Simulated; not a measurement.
## GaP, space group P6_3mc: a calculation of the dielectric tensor and Born charges

Run with an electronic-structure code through its Python package.

The script, `eps_gap.py`:
```python
import dft
import numpy as np

crystal = (
    dft.Lattice.of([3.841719, 0.0, 0.0], [-1.920859, 3.327026, 0.0], [0.0, 0.0, 6.332933])
    .atom("Ga", [2 / 3, 1 / 3, 0.500054])
    .atom("Ga", [1 / 3, 2 / 3, 5.4e-05])
    .atom("P", [2 / 3, 1 / 3, 0.873946])
    .atom("P", [1 / 3, 2 / 3, 0.373946])
)

job = crystal.calculation()
job = job.functional(dft.Functional.LDA)
job = job.kpoints(6, 6, 4)
job = job.occupations("fixed").dielectric()
res = job.run(threads=1, pin="off")
response = res.dielectric
eps = np.asarray(response.eps_inf)

print("eps_inf")
print(np.round(eps, 3) + 0.0)
for index, (site, z) in enumerate(zip(res.lattice.sites, response.zstar_e)):
    print("Born charge tensor of", site.symbol, index)
    print(np.round(z, 3) + 0.0)
print(f"charge neutrality missed by {response.zstar_sum_residual_pre_e:.4f} e before the sum rule")
```

```console
$ python eps_gap.py
DeckWarning: basis.ecutwfc = 420 eV, auto-derived from the records' recommended cutoffs: set by Ga (normal level)
eps_inf
[[10.473  0.     0.   ]
 [ 0.    10.473  0.   ]
 [ 0.     0.    10.889]]
Born charge tensor of Ga 0
[[1.984 0.    0.   ]
 [0.    1.984 0.   ]
 [0.    0.    2.155]]
Born charge tensor of Ga 1
[[1.984 0.    0.   ]
 [0.    1.984 0.   ]
 [0.    0.    2.155]]
Born charge tensor of P 2
[[-1.984  0.     0.   ]
 [ 0.    -1.984  0.   ]
 [ 0.     0.    -2.155]]
Born charge tensor of P 3
[[-1.984  0.     0.   ]
 [ 0.    -1.984  0.   ]
 [ 0.     0.    -2.155]]
charge neutrality missed by 0.0038 e before the sum rule
```
(Warnings from the package without file and line.)

The Fermi level of a run with fixed occupations marks the highest occupied state on its mesh, not mid-gap. Averages over directions belong to no single polarisation, least of all in layered crystals. This cell is a computed structure, which may not be the phase found in nature. This is the electronic (clamped-ion) response; a semilocal gap that is too small tends to raise it. The typed mesh is that of the SCF; the response is solved on denser meshes that the run picks. Wall time of the script: 3 min on 1 thread of Intel(R) Xeon(R) Processor @ 2.30GHz, with other jobs on the host, peak memory 1.6 GiB.
